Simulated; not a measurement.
**CdWO$_{4}$: the gap from level to level**

A database entry relaxed whole under r2SCAN at zero pressure (P2/c, No. 13):

```xyz
12
Lattice="5.0372 0.0000 0.0110 0.0000 5.8961 0.0000 -0.1198 0.0000 5.0686" Properties=species:S:1:pos:R:3 pbc="T T T"
Cd    2.4886    4.0850    1.2727
Cd    2.4288    1.8111    3.8070
W    -0.0299    1.0508    1.2671
W    -0.0898    4.8452    3.8014
O     0.9013    0.5655    4.8169
O     3.9563    0.5655    2.7970
O     4.0161    5.3306    0.2627
O     0.9611    5.3306    2.2826
O     1.1709    2.1788    1.9532
O     3.8063    2.1788    0.5921
O     3.7465    3.7173    3.1264
O     1.1110    3.7173    4.4875
```

Its volume is 12.55 Å³ an atom, +0.1 % against the entry's 12.53, a measured cell (1999, 293 K).

Single points on this cell with plane-wave PAW DFT (r2SCAN 500 eV, hybrids 420 eV; fermi-dirac occupations of width 0.020 eV; no moments): r2SCAN on a 4×4×4 Γ-centred mesh; r2SCAN with spin-orbit coupling on a 2×2×2 Γ-centred mesh; HSE06 on a 4×2×4 Γ-centred mesh; PBE0 on a 4×2×4 Γ-centred mesh.

**Question.** How do gap, pressure and charges move from level to level?

**Answer.** The runs give:

```json
{"level": "r2SCAN", "gap (eV), or kind": "3.46", "pressure (GPa)": "0.0", "Bader charge of Cd (e)": "+1.44", "Bader charge of W (e)": "+3.11", "Bader charge of O (e)": "-1.14"}
{"level": "r2SCAN with spin-orbit coupling", "gap (eV), or kind": "3.46", "pressure (GPa)": "-0.2", "Bader charge of Cd (e)": "+1.44", "Bader charge of W (e)": "+3.11", "Bader charge of O (e)": "-1.14"}
{"level": "HSE06", "gap (eV), or kind": "its mesh misses the band edges", "pressure (GPa)": "-1.3", "Bader charge of Cd (e)": "+1.45", "Bader charge of W (e)": "+3.18", "Bader charge of O (e)": "-1.16"}
{"level": "PBE0", "gap (eV), or kind": "its mesh misses the band edges", "pressure (GPa)": "-1.3", "Bader charge of Cd (e)": "+1.45", "Bader charge of W (e)": "+3.19", "Bader charge of O (e)": "-1.16"}
```

Under r2SCAN the gap is 3.46 eV, over mesh and band path. Spin-orbit coupling moves the r2SCAN gap by +0.00 eV. The charge on W goes from +3.11 to +3.18 e under HSE06.

Caveats: the relaxation kept the start's symmetry; hybrid pressures are good to a few tenths of a GPa; pressure is positive in compression.

Time and hardware: 5 timed runs behind this (inputs of 12 atoms) took 19 to 82 s of wall time each (median 48 s), on 4 threads of AMD EPYC 9R45 (Zen 5). Launch command: `dft run input.yaml --threads 4 --pin off --max-ram 10240MiB --backend cpu --events-out ev --progress --plain --runs-dir out`. The hosts were shared with other jobs. The program was a development build.
